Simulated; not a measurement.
KNbO3, space group P4mm, a comparison of functionals at one structure

With the program through its Python package.

`knbo3.cif`
```cif
data_KNbO3
_cell_length_a 3.996000
_cell_length_b 3.996000
_cell_length_c 4.063000
_cell_angle_alpha 90.00000
_cell_angle_beta 90.00000
_cell_angle_gamma 90.00000
_symmetry_space_group_name_H-M 'P 1'
_symmetry_Int_Tables_number 1
loop_
_symmetry_equiv_pos_as_xyz
'x, y, z'
loop_
_atom_site_label
_atom_site_type_symbol
_atom_site_fract_x
_atom_site_fract_y
_atom_site_fract_z
K1 K    0.000000    0.000000    0.018000
Nb2 Nb    0.500000    0.500000    0.500000
O3 O    0.500000    0.500000    0.044000
O4 O    0.500000    0.000000    0.540000
O5 O    0.000000    0.500000    0.540000
```

Interactive session:
```pycon
>>> import dft as az
>>> from ase.io import read
>>> from tabulate import tabulate
>>> atoms = read('knbo3.cif')
>>> structure = az.Crystal.from_ase(atoms)
>>> setup = (
...     structure.calculation()
...     .kpoints(4)  # the mesh must be finer for metals
...     .occupations('Fixed')
...     .stress()  # GPa
... )
>>> rows = []
>>> for value in ['r2scan', 'lda', 'rpbe', 'blyp', 'pbesol']:
...     data = setup.functional(value).run().report
...     rows.append((value, data['free_energy_ev'] / len(data['lattice']['sites']), data['n_iterations'], sum(data['stress_gpa'][i][i] for i in range(3)) / 3, data['n_kpoints']))
...
DeckWarning: basis.ecutwfc = 500 eV, auto-derived from the records' recommended cutoffs: set by K (their level for a meta-GGA)
DeckWarning: basis.ecutwfc = 420 eV, auto-derived from the records' recommended cutoffs: set by K (normal level)
>>> print(tabulate(rows, headers=['functional', 'F/atom (eV)', 'iterations', 'P (GPa)', 'k-points'], floatfmt='.4f', tablefmt='github'))
| functional   |   F/atom (eV) |   iterations |   P (GPa) |   k-points |
|--------------|---------------|--------------|-----------|------------|
| r2scan       |    -1563.5844 |            8 |   -0.7926 |         18 |
| lda          |    -1522.0457 |            8 |   -6.7825 |         18 |
| rpbe         |    -1562.7473 |            8 |    7.4289 |         18 |
| blyp         |    -1564.4906 |            7 |    7.8464 |         18 |
| pbesol       |    -1539.8613 |            8 |   -2.0858 |         18 |
```

From lowest to highest: LDA (-6.8 GPa), PBEsol (-2.1 GPa), r2SCAN (-0.8 GPa), RPBE (7.4 GPa) and BLYP (7.8 GPa). At a fixed cell a lower pressure usually means a smaller equilibrium volume, so LDA prefers the smallest cell and BLYP the largest. Gaps by band count in the reports: r2SCAN 1.96 eV, LDA 1.50 eV, RPBE 1.62 eV, BLYP 1.64 eV and PBEsol 1.53 eV (Kohn-Sham values on this mesh, as a rule under measured gaps).

The run is spin-unpolarised. Pressure is positive in compression. The starting cell is as deposited in a crystallographic database; the results hold for this polymorph, which needn't be the stable one. Warnings are shown shortened and without file and line. Total energies of different functionals can't be compared; pressures, moments and gaps at this one structure can. Run time: 21 s on 1 thread of Arm Neoverse V1 (shared host), peak memory 0.53 GiB.
